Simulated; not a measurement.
**C with nitrogen replacing C: Gradients around a point defect**

Defect: nitrogen replacing C, cell charge +1, 54 atoms; a supercell of C (diamond type, Fd-3m) built from a COD entry, with the ions relaxed around the defect (PBE).

Space group F-43m (No. 216); a = 10.7002 Å.

```csv
site,Wyckoff,site symmetry,x,y,z
N,4a,-43m,0.0000,0.0000,0.0000
C2,48h,..m,0.1667,0.0007,0.1667
C5,16e,.3m,0.3334,0.8334,0.1666
C9,16e,.3m,0.6667,0.6667,0.3333
C15,24f,2.mm,0.5000,0.6665,0.5000
C28,16e,.3m,0.0842,0.9158,0.0842
C29,24g,2.mm,0.2500,0.9162,0.2500
C33,48h,..m,0.5833,0.7497,0.4167
C41,16e,.3m,0.4167,0.5833,0.4167
C54,4c,-43m,0.7500,0.2500,0.7500
```

One atom of each set is listed; the run and its k-mesh use a cell of 54 atoms with edges of 7.57, 7.57, 7.57 Å.

All values are calculated (DFT, PBE, plane waves and PAW, scalar-relativistic, 420 eV cutoff, Γ-centred 3×3×3 k-points, Fermi–Dirac smearing 0.01 eV, cell charge +1), not measured.

V_zz is the principal component of the electric field gradient with the largest magnitude, η = (V_xx − V_yy)/V_zz and C_Q = eQV_zz/h.

Moments used: Q(14N) = 20.44 mb. A dash for C_Q marks nuclei without such a moment.

(1) List the sites by distance from the defect with their parameters.

## Answers

(1) The run is not spin-polarised.

```csv
site,atoms alike,distance (Å),to the next image (Å),V_zz (10²¹ V/m²),η,C_Q (MHz)
N,1,0.00,7.57,0.00,–,0
C28,4,1.56,6.36,3.89,0.00,–
C2,12,2.52,5.04,0.56,0.27,–
C33,12,2.96,5.27,-0.18,0.55,–
C15,6,3.57,5.64,-0.090,0.85,–
C29,6,3.89,3.89,0.32,0.90,–
C9,4,4.37,4.37,-0.092,0.00,–
C5,4,4.37,4.37,-0.10,0.00,–
C54,1,4.63,4.63,0.00,–,–
C41,4,4.63,4.63,0.049,0.00,–
```

In the pure host every site is cubic and has no gradient, so all of these come from the defect and its images; values under about 0.05 can also be noise of the relaxation.

The impurity has 4 C at 1.56 Å.

The defect repeats with the cell of 54 atoms, so it feels its images. C29, C9, C5, C54 and C41 lie about as near to a second image as to the first, so V_zz and η there (zeros too) aren't those beside a lone defect. The relaxation keeps the site symmetry -43m of the start, so the impurity can't leave its site; a start off the site could end lower. A uniform background compensates the cell's charge. Where η is near 1 the sign of V_zz means little.

Timing: the run behind this (54 atoms in its input) took 92 s (wall time) on one thread of Arm Neoverse V1. Launch command: `dft run input.yaml --threads 1 --pin off --max-ram 3072MiB --backend cpu --events-out ev --progress --plain --runs-dir out`. The machine was shared with other jobs. The program was a development build.
